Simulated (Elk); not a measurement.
# P (Cmce) in Elk: band structure with TB-mBJ

Aim: the band structure of P with TB-mBJ.

Program: Elk 11.2.3 (patched build). These are calculated values, not measurements. Logs are shortened: lines on timing, memory, paths and dates and some standing lists are left out, and cuts for length are marked.

### 1 The crystal as given

It takes space group Cmce (No. 64, orthorhombic). The conventional cell has a = 3.295 Å, b = 10.930 Å, c = 4.544 Å, α = 90.00°, β = 90.00°, γ = 90.00°. Around P (site symmetry m) lie 3 P at 2.20 to 2.25 Å.

### 2 Band structure, TB-mBJ

Input file elk.in:

```
tasks
  0
  21
  33
  43
  53

xctype
  100 208 12

rgkmax
  8.0

gmaxvr
  14.0

lmaxapw
  9

lmaxo
  8

nrmtscf
  1.5

nempty
  8

epsengy
  1e-05

maxscl
  80

stype
  3

swidth
  0.001837466

metagga
  .true.

plot1d
  12 80
  0.0 0.0 0.0
  0.2727265073 0.2727265073 0.0
  0.0 0.5 0.0
  0.0 0.5 0.5
  0.2727265073 0.2727265073 0.5
  0.0 0.0 0.5
  0.0 0.0 0.0
  -0.5 0.5 0.0
  -0.2727265073 0.7272734927 0.0
  -0.2727265073 0.7272734927 0.5
  -0.5 0.5 0.5
  -0.5 0.5 0.0

plot3d
  0 0 0
  1 0 0
  0 1 0
  0 0 1
  29 29 23

tshift
  .false.

sppath
  './'

avec
  3.11378322828 -10.32742456119 0.00000000000
  3.11378322828 10.32742456119 0.00000000000
  0.00000000000 0.00000000000 8.58622687520

atoms
  1
  'P.in'
  4
  0.9041431300 0.0958568700 0.5888151700   0.000 0.000 0.000
  0.0958568700 0.9041431300 0.4111848300   0.000 0.000 0.000
  0.5958568700 0.4041431300 0.0888151700   0.000 0.000 0.000
  0.4041431300 0.5958568700 0.9111848300   0.000 0.000 0.000

ngridk
  8 8 6
```

Input file P.in:

```
 'P'                                        : spsymb
 'phosphorus'                               : spname
  -15.0000                                  : spzn
   56461.71230                              : spmass
  0.516398E-06    1.9900    39.7177    400    : rminsp, rmt, rmaxsp, nrmt
   7                                        : nstsp
   1   0   1   2.00000  T                   : nsp, lsp, ksp, occsp, spcore
   2   0   1   2.00000  T
   2   1   1   2.00000  T
   2   1   2   4.00000  T
   3   0   1   2.00000  F
   3   1   1   1.00000  F
   3   1   2   2.00000  F
   1                                        : apword
    0.1500   0  F                           : apwe0, apwdm, apwve
   0                                        : nlx
  4    : nlorb
   0   2                                    : lorbl, lorbord
    0.1500   0  F                           : lorbe0, lorbdm, lorbve
    0.1500   1  F
   1   2                                    : lorbl, lorbord
    0.1500   0  F                           : lorbe0, lorbdm, lorbve
    0.1500   1  F
   0   2                                    : lorbl, lorbord
    0.1500   0  F                           : lorbe0, lorbdm, lorbve
   -0.5151   0  T
   2   2
    0.3000   0  F
    0.3000   1  F
```

Potentials or basis: APW+lo.

Launch:

```console
OMP_NUM_THREADS=4 elk
```

INFO.OUT:

```text
┌─────────────────────────┐
│ Elk code version 11.2.3 │
└─────────────────────────┘

All units are atomic (Hartree, Bohr, etc.)

┌─────────────────────────────────────────────────┐
│ Ground-state run starting from atomic densities │
└─────────────────────────────────────────────────┘

Lattice vectors :
   3.113783228      -10.32742456       0.000000000
   3.113783228       10.32742456       0.000000000
   0.000000000       0.000000000       8.586226875

Reciprocal lattice vectors :
   1.008931073     -0.3041990416       0.000000000
   1.008931073      0.3041990416      -0.000000000
  -0.000000000       0.000000000      0.7317748993

Unit cell volume      :    552.2208012
Brillouin zone volume :   0.4491866531

Muffin-tin inner radius fraction :   0.1000000000E-01

Nuclei treated as point charges

Species : 1 (P)
 parameters loaded from : P.in
 name : phosphorus
 nuclear charge    :   -15.00000000
 electronic charge :    15.00000000
 atomic mass :    56461.71230
 muffin-tin radius :    1.990000000
 number of radial points in muffin-tin :   1197
 inner part over the whole radius :   0.9903640337E-02
 number on inner part of muffin-tin    :    782
 approximate nuclear radius :   0.6081821256E-04
 number of mesh points to nuclear radius :    262
 atomic positions (lattice), magnetic fields (Cartesian) :
  1 :  -0.09585687  0.09585687 -0.41118483    0.00000000  0.00000000  0.00000000
  2 :   0.09585687 -0.09585687  0.41118483    0.00000000  0.00000000  0.00000000
  3 :  -0.40414313  0.40414313  0.08881517    0.00000000  0.00000000  0.00000000
  4 :   0.40414313 -0.40414313 -0.08881517    0.00000000  0.00000000  0.00000000

Total number of atoms per unit cell :    4
Total muffin-tin volume :    132.0407036
 ratio of muffin-tin to unit cell volume :   0.2391085292

Spin treatment :
 spin-unpolarised

Number of Bravais lattice symmetries :    8
Number of crystal symmetries         :    8
Crystal has inversion symmetry
Real symmetric eigensolver will be used

k-point grid :      8     8     6
k-point offset :    0.000000000       0.000000000       0.000000000
k-point set is reduced with full crystal symmetry group
Total number of k-points :       84

Muffin-tin radius times maximum |G+k| :    8.000000000
 using average radius
Maximum |G+k| for APW functions       :    4.020100503
Maximum (1/2)|G+k|²                   :    8.080604025
Maximum |G| for potential and density :    16.00000000
Constant for pseudocharge density :    8
 order of it for each species :   15
 order of it for pair densities of each species (exact exchange by exxq0 0: 17) :   13
Radial integration step length :    1

G-vector grid sizes :     56    56    45
Number of G-vectors :    38185

Maximum angular momentum used for
 APW functions            :    9
 outer part of muffin-tin :    8
 inner part of muffin-tin :    2

Total nuclear charge    :   -60.00000000
Total core charge       :    40.00000000
Total valence charge    :    20.00000000
Total excess charge     :    0.000000000
Total electronic charge :    60.00000000

Effective Wigner radius, rₛ :    1.300042751

Number of empty states         :     32
Total number of valence states :     43
Total number of core states    :     40

Third-order local-orbitals added for an l without core states : T
Total number of local-orbitals :     60

Using Libxc version 7.0.0
Exchange-correlation functional :    100   208    12
 mgga_x_tb09; lda_c_pw
 gradient requirement :    6
 meta-GGA
 potential-only functional

Smearing type :    3
[... 16 lines left out ...]

Energies :
 Fermi                       :    -0.28146845197727
 sum of occupied eigenvalues :     -854.92627943628
 electron kinetic            :      1445.4218612368
 core electron kinetic       :      1395.0728468357
 Coulomb                     :     -2716.9184538692
 Coulomb potential           :     -2037.4196622445
 nuclear-nuclear             :     -222.65278997686
 electron-nuclear            :     -2954.3983839531
 Madelung                    :     -1698.2086227470
 xc potential                :     -262.92847842853
 exchange                    :      0.0000000000000
 correlation                 :      0.0000000000000
 electron entropic           :    -0.41474087084054E-08
 total energy                :     -1271.4965926366

Density of states at Fermi energy :   0.8376266452E-04
 (states/Hartree/unit cell)

Estimated indirect band gap :   0.4710625014E-01
 from k-point 21 to k-point 43
Estimated direct band gap   :   0.4763010814E-01
 at k-point 21

Charges :
 core                        :    40.00000000
 valence                     :    20.00000000
 interstitial                :    6.115293396
 muffin-tins (core leakage)
  species : 1 (P)
   atom 1                    :    13.47117665     (  0.3307769132E-03)
   atom 2                    :    13.47117665     (  0.3307769132E-03)
   atom 3                    :    13.47117665     (  0.3307769132E-03)
   atom 4                    :    13.47117665     (  0.3307769132E-03)
 total in muffin-tins        :    53.88470660
 total calculated charge     :    59.99858327
 total charge                :    60.00000000
 error                       :   0.1416731417E-02

Tran-Blaha '09 constant c :    1.296460217

┌─────────────────┐
│ Loop number : 2 │
└─────────────────┘

Energies :
 Fermi                       :    -0.27465007442826
 sum of occupied eigenvalues :     -853.74599985639
 electron kinetic            :      1401.6486532843
 core electron kinetic       :      1355.8933085942
 Coulomb                     :     -2716.0587092563
 Coulomb potential           :     -2037.1616930152
 nuclear-nuclear             :     -222.65278997686
 electron-nuclear            :     -2952.9391169688
 Madelung                    :     -1697.4778627488
 xc potential                :     -218.23296012555
 exchange                    :      0.0000000000000
 correlation                 :      0.0000000000000
 electron entropic           :    -0.41207219047477E-08
 total energy                :     -1314.4100559761

Density of states at Fermi energy :   0.8321298304E-04
 (states/Hartree/unit cell)

Estimated indirect band gap :   0.4713331577E-01
 from k-point 21 to k-point 43
Estimated direct band gap   :   0.4737652973E-01
 at k-point 21

Charges :
 core                        :    40.00000000
 valence                     :    20.00000000
 interstitial                :    6.156723725
 muffin-tins (core leakage)
  species : 1 (P)
   atom 1                    :    13.46081907     (  0.3356067584E-03)
   atom 2                    :    13.46081907     (  0.3356067584E-03)
   atom 3                    :    13.46081907     (  0.3356067584E-03)
   atom 4                    :    13.46081907     (  0.3356067584E-03)
 total in muffin-tins        :    53.84327628
 total calculated charge     :    59.99856470
 total charge                :    60.00000000
 error                       :   0.1435299698E-02

Tran-Blaha '09 constant c :    1.293917028

RMS change in Kohn-Sham potential (target) :    79.11174449     (   1000000.000    )
Absolute change in total energy (target)   :    42.91346334     (  0.1000000000E-05)

[... 23 loops left out; their totals and residuals stand in TOTENERGY.OUT and RMSDVS.OUT ...]

┌──────────────────┐
│ Loop number : 26 │
└──────────────────┘

Energies :
 Fermi                       :     0.22368537026913
 sum of occupied eigenvalues :     -765.40127857989
 electron kinetic            :      1376.3150710593
 core electron kinetic       :      1342.9343251165
 Coulomb                     :     -2651.7015705463
 Coulomb potential           :     -2014.5423610480
 nuclear-nuclear             :     -222.65278997686
 electron-nuclear            :     -2847.3920967090
 Madelung                    :     -1644.4303900223
 xc potential                :     -127.17398859124
 exchange                    :      0.0000000000000
 correlation                 :      0.0000000000000
 electron entropic           :    -0.38075842621178E-06
 total energy                :     -1275.3864998677

Density of states at Fermi energy :   0.1468666821E-01
 (states/Hartree/unit cell)

Estimated indirect band gap :   0.2235859942E-01
 from k-point 21 to k-point 21
Estimated direct band gap   :   0.2235859942E-01
 at k-point 21

Charges :
 core                        :    40.00000000
 valence                     :    20.00000000
 interstitial                :    9.116053562
 muffin-tins (core leakage)
  species : 1 (P)
   atom 1                    :    12.72098661     (  0.9506101426E-03)
   atom 2                    :    12.72098661     (  0.9506101426E-03)
   atom 3                    :    12.72098661     (  0.9506101426E-03)
   atom 4                    :    12.72098661     (  0.9506101426E-03)
 total in muffin-tins        :    50.88394644
 total calculated charge     :    59.99616102
 total charge                :    60.00000000
 error                       :   0.3838977472E-02

Tran-Blaha '09 constant c :    1.163710978

RMS change in Kohn-Sham potential (target) :   0.3318750749E-02 (   1000000.000    )
Absolute change in total energy (target)   :   0.3784798537E-06 (  0.1000000000E-05)

Convergence targets achieved

┌──────────────────┐
│ Loop number : 27 │
└──────────────────┘

Energies :
 Fermi                       :     0.22368492431638
 sum of occupied eigenvalues :     -765.40129153195
 electron kinetic            :      1376.3150967627
 core electron kinetic       :      1342.9343444631
 Coulomb                     :     -2651.7015974599
 Coulomb potential           :     -2014.5423877453
 nuclear-nuclear             :     -222.65278997686
 electron-nuclear            :     -2847.3921229939
 Madelung                    :     -1644.4304035872
 xc potential                :     -127.17400054933
 exchange                    :      0.0000000000000
 correlation                 :      0.0000000000000
 electron entropic           :    -0.38076843653284E-06
 total energy                :     -1275.3865010779

Density of states at Fermi energy :   0.1468710870E-01
 (states/Hartree/unit cell)

Estimated indirect band gap :   0.2235848968E-01
 from k-point 21 to k-point 21
Estimated direct band gap   :   0.2235848968E-01
 at k-point 21

Charges :
 core                        :    40.00000000
 valence                     :    20.00000000
 interstitial                :    9.116053419
 muffin-tins (core leakage)
  species : 1 (P)
   atom 1                    :    12.72098665     (  0.9506110964E-03)
   atom 2                    :    12.72098665     (  0.9506110964E-03)
   atom 3                    :    12.72098665     (  0.9506110964E-03)
   atom 4                    :    12.72098665     (  0.9506110964E-03)
 total in muffin-tins        :    50.88394658
 total calculated charge     :    59.99616102
 total charge                :    60.00000000
 error                       :   0.3838981378E-02

Tran-Blaha '09 constant c :    1.163710734

┌──────────────────────────────┐
│ Self-consistent loop stopped │
└──────────────────────────────┘

Warning : core states of species 1 leak from the muffin-tin :   0.9506110964E-03

Wrote STATE.OUT
```

Run time: 4.5 min. Hardware: 4 threads of Arm Neoverse V2, shared host; peak memory 0.36 GiB.

What came out:

```
Band gap on the k mesh  : 0.61 eV, direct
Band gap along the path : 0.61 eV, direct
```

Levels at the corners of the path, in eV from the valence-band top:
```csv
point,band 6,band 7,band 8,band 9,band 10,band 11,band 12,band 13,band 14,band 15
Γ,-4.65,-4.18,-2.79,-2.74,-1.20,1.04,1.46,2.41,3.29,5.89
X,-5.45,-3.55,-3.28,-2.46,-2.22,1.19,1.25,1.56,2.24,3.19
S,-5.62,-3.29,-3.29,-2.44,-2.44,1.12,1.12,1.80,1.80,3.75
R,-5.68,-5.05,-5.05,-1.71,-1.71,2.10,2.10,3.80,3.80,5.21
A,-6.02,-4.65,-4.65,-1.62,-1.62,2.18,2.18,3.64,3.64,4.74
Z,-4.21,-3.44,-3.44,-1.62,-1.62,1.92,1.92,3.29,3.29,4.96
Γ,-4.65,-4.18,-2.79,-2.74,-1.20,1.04,1.46,2.41,3.29,5.89
Y,-5.22,-4.27,-2.65,-1.50,0.00,0.61,1.23,2.63,3.17,5.35
X1,-5.45,-3.55,-3.28,-2.46,-2.22,1.19,1.25,1.56,2.24,3.19
A1,-6.02,-4.65,-4.65,-1.62,-1.62,2.18,2.18,3.64,3.64,4.74
T,-3.46,-2.76,-2.76,-1.84,-1.84,1.86,1.86,3.05,3.05,3.53
Y,-5.22,-4.27,-2.65,-1.50,0.00,0.61,1.23,2.63,3.17,5.35
```

Caveat: this is a model potential without an energy functional, so only levels have meaning; some core charge leaks from the spheres.
